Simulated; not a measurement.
Input and command of a calculation (plane waves; scalar-relativistic PAW potentials unless the input names others):

```yaml
crystal:
  lattice:
    - [8.3927239847, 0.0, 0.0]
    - [0.0, 4.4231189384, 2.5398189453]
    - [0.0, -4.4014083145, 2.5016207813]
  atoms:
    - { symbol: Si, position: [0.9372043249, 0.6697238891, 0.3396284755] }
    - { symbol: Si, position: [0.4372251226, 0.3393727418, 0.669172684] }
    - { symbol: Si, position: [0.5627956751, 0.6697238891, 0.3396284755] }
    - { symbol: Si, position: [0.0627748774, 0.3393727418, 0.669172684] }
    - { symbol: O, position: [-0.0030458434, 0.6018265427, 0.6047901066] }
    - { symbol: O, position: [0.5381282266, 0.0290996707, 0.4605544509] }
    - { symbol: O, position: [0.25, 0.2701901088, 0.5798540398] }
    - { symbol: O, position: [0.4589766564, 0.4592957986, 0.0318691531] }
    - { symbol: O, position: [0.75, 0.5851775957, 0.2621212101] }
    - { symbol: O, position: [0.0410233436, 0.4592957986, 0.0318691531] }
    - { symbol: O, position: [0.5030458434, 0.6018265427, 0.6047901066] }
    - { symbol: O, position: [0.9618717734, 0.0290996707, 0.4605544509] }
basis:
  ecutwfc: 30
kpoints:
  mp_grid: { grid: [4, 6, 6] }
hamiltonian:
  xc: pbe
scf:
  occupations: { method: gaussian, width: 0.02 }
  max_iter: 80
output:
  forces: true
  eigenvalues: true
  stress: true
```

```bash
dft run input.yaml --threads 2 --pin off --max-ram 5120MiB --backend cpu --events-out ev --progress --plain --runs-dir out
```

Abridged log:
```
Pseudopotentials: kind: paw
Pseudopotential: Si, paw, valence charge 4, recommended cutoff 420 eV (normal)
Pseudopotential: O, paw, valence charge 6, recommended cutoff 420 eV (normal)
Functional definition: PBE
Crystal: 12 atoms, lattice volume = 186.686 Å³
Basis set: ecut = 30 eV, 67 PW (Γ), exchange–correlation on 30×20×20 points (8 copies of the dense FFT grid, shifted against one another)
Bands: 44, of which v1, the nominal top of the filled ones, is band 32 counted from 1 (31 counted from 0)
Symmetry: 2 space group operations
Space group: Pm (ITA 6), of the structure as read, at distance tolerance 5.7e-5 Å
k-points: 60 of 144 (time reversal used)
Initial density: superposition of atomic densities (neutral atoms: chi_scale 0, normalization atom), corrected by the library's trained network
Initial wavefunctions: pseudopotential atomic-orbital guess
Functional: x = pbe(κ = 0.804, μ = 0.21951497), c = pbe(β = 0.06672455)
SCF iter   1: F=—  HF=-6463.000919 eV  |F-HF|=—  |Δ(HF+E_count)|=         —  Δρ=7.34e-1  dr2=1.09e3  ethr=1.77e-3  ⟨swp⟩=1.0  Hψ=4197  notcnv=0
SCF iter   2: F=—  HF=-5691.591539 eV  |F-HF|=—  |Δ(HF+E_count)|=    7.71e2  Δρ=4.42e-2  dr2=6.01e0  ethr=1.77e-3  ⟨swp⟩=5.5  Hψ=9335  notcnv=0  defer=349
SCF iter   3: F=—  HF=-5689.827583 eV  |F-HF|=—  |Δ(HF+E_count)|=    1.76e0  Δρ=6.72e-3  dr2=3.26e-1  ethr=1.77e-3  ⟨swp⟩=3.4  Hψ=4843  notcnv=0  defer=273
automatic band count: iteration 3 solves 43 bands in place of 44: the levels show a gap, and the empty bands left out lie too high to hold charge; the band table lists the bands solved (type scf.n_extra_bands for more)
SCF iter   4: F=—  HF=-5689.757848 eV  |F-HF|=—  |Δ(HF+E_count)|=   6.97e-2  Δρ=1.60e-3  dr2=1.96e-2  ethr=5.09e-4  ⟨swp⟩=2.4  Hψ=3984  notcnv=0  defer=177
automatic band count: iteration 4 solves 41 bands in place of 43: the levels show a gap, and the empty bands left out lie too high to hold charge; the band table lists the bands solved (type scf.n_extra_bands for more)
SCF iter   5: F=—  HF=-5689.754524 eV  |F-HF|=—  |Δ(HF+E_count)|=   3.32e-3  Δρ=3.74e-4  dr2=1.62e-3  ethr=3.07e-5  ⟨swp⟩=3.1  Hψ=3901  notcnv=0  defer=177
SCF iter   6: F=—  HF=-5689.754275 eV  |F-HF|=—  |Δ(HF+E_count)|=   2.49e-4  Δρ=8.13e-5  dr2=4.20e-5  ethr=2.53e-6  ⟨swp⟩=1.0  Hψ=4197  notcnv=0
automatic band count: iteration 6 solves 44 bands in place of 41: the levels no longer show a gap clear of their residuals, so the SCF keeps every band
SCF iter   7: F=—  HF=-5689.720747 eV  |F-HF|=—  |Δ(HF+E_count)|=   3.35e-2  Δρ=7.10e-5  dr2=1.63e-5  ethr=6.57e-8  ⟨swp⟩=2.9  Hψ=5321  notcnv=0
SCF iter   8: F=—  HF=-5689.720743 eV  |F-HF|=—  |Δ(HF+E_count)|=   3.19e-6  Δρ=2.87e-5  dr2=3.15e-6  ethr=2.55e-8  ⟨swp⟩=1.6  Hψ=2561  notcnv=0
SCF iter   9: F=—  HF=-5689.720743 eV  |F-HF|=—  |Δ(HF+E_count)|=   7.64e-7  Δρ=4.19e-6  dr2=1.07e-7  ethr=4.92e-9  ⟨swp⟩=2.0  Hψ=3198  notcnv=0
SCF iter  10: F=-5689.720743 eV  HF=-5689.720743 eV  |F-HF|=1.37e-9  |Δ(HF+E_count)|=   2.51e-8  Δρ=6.48e-7  dr2=2.13e-9  ethr=1.56e-10  ⟨swp⟩=7.0  Hψ=9366  notcnv=0
SCF 1 converged in 10 iterations: F = -5689.720743 eV  dr2 = 2.13e-9
SCF converged after 10 iterations
Free energy (F): -5689.720743 eV
Harris-Foulkes:  -5689.720743 eV  (|F-HF|=1.37e-9)
Internal energy: -5689.720352 eV  (E = F + TS)
E sigma→0 (E₀):  -5689.720547 eV
Entropy (-TS):   -0.000391 eV (-0.033 meV/atom)
Fermi energy:    14.434224 eV
--- Forces (eV/Å), atoms counted from 1 ---
  atom   1  Si    -0.13131529     0.57291532     0.34337118
  atom   2  Si    -0.24361994    -0.22550892    -0.39721749
  atom   3  Si     0.13131529     0.57291532     0.34337118
  atom   4  Si     0.24361994    -0.22550892    -0.39721749
  atom   5  O     -1.98061930    -1.05714322    40.32780806
  atom   6  O     26.45711883    24.81946397    -3.92949139
  atom   7  O      0.00000000     7.19424092   -32.31174779
  atom   8  O    -28.56794914   -26.42796238    -3.63807899
  atom   9  O      0.00000000    -2.55711185   -33.09910385
  atom  10  O     28.56794914   -26.42796238    -3.63807899
  atom  11  O      1.98061930    -1.05714322    40.32780806
  atom  12  O    -26.45711883    24.81946397    -3.92949139
--- Stress (GPa, compression-positive) ---
     -235.717156       0.000000       0.000000
        0.000000    -240.654787       0.471441
        0.000000       0.471441    -222.406711
  P = ⅓ Tr σ = -232.9262 GPa (-2329.262 kbar)
```

Find the fault.

The fault is a cutoff far too low (basis.ecutwfc: 420 → 30, the first being the value of the sound run). Setting it back cures it. The log, from which this was withheld above, says: «Warning: basis.ecutwfc = 30 eV is below the records' recommended 420 eV, and the density's cutoff is lower with it unless basis.ecutrho_ratio is high enough to keep the records' density cutoff: compare with a run at a higher cutoff» The run converged all the same, with an energy at zero smearing 117.2 eV/atom above the reference's, pressure -232.93 GPa, largest force 40.390 eV/Å, no gap on the mesh, so convergence alone doesn't show that an input is right. A reference run on usual settings, whose relaxation ended at this geometry, converged, and the end of its own relaxation has pressure 0.30 GPa, largest force 0.001 eV/Å, gap on the mesh 5.64 eV.

Time: 2 s on 2 threads of Intel(R) Xeon(R) CPU @ 2.60GHz (Ice Lake), with other jobs on the host, peak memory 0.3 GiB.